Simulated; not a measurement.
**ZnNi: zone-centre modes under pressure**

ZnNi, Pm-3m, a = 2.843 Å. The structure is a COD entry; whether it is the stable form wasn't checked. The program: PBEsol, PAW, 420 eV, Γ-centred 14×14×14 mesh on 2 atoms, Fermi-Dirac smearing 0.15 eV; no spin polarisation. Cell and atoms are relaxed at each pressure with the symmetry kept; optical modes at Γ by linear response, in cm⁻¹, the highest.

| P (GPa) | V (Å³/atom) | ω1 |
| --- | --- | --- |
| 0 | 11.488 | 251.1 |
| 2 | 11.358 | 256.9 |
| 6 | 11.121 | ? |

Get the mode's Grüneisen parameter γ = −d ln ω/d ln V from the other rows and predict the missing frequency.

ln(V/V0) = 0.0000, -0.0114, -0.0325; a line through ln(ω/ω0) of the 2 known rows gives ω1: γ = 2.003, predicted 268.0, computed 267.8. The miss is 0.1 %, or 1 % of the shift under pressure, so a constant γ serves at that level. In a metal these frequencies hang on the mesh and smearing.

Spin polarisation was left out, and a magnetic state may lie lower.

Cost: 3 timed runs behind this (PBEsol phonon) took 30 to 32 s of wall time each, on one thread of Arm Neoverse V2. The hosts were shared, so the times are rough. The program was a development build.
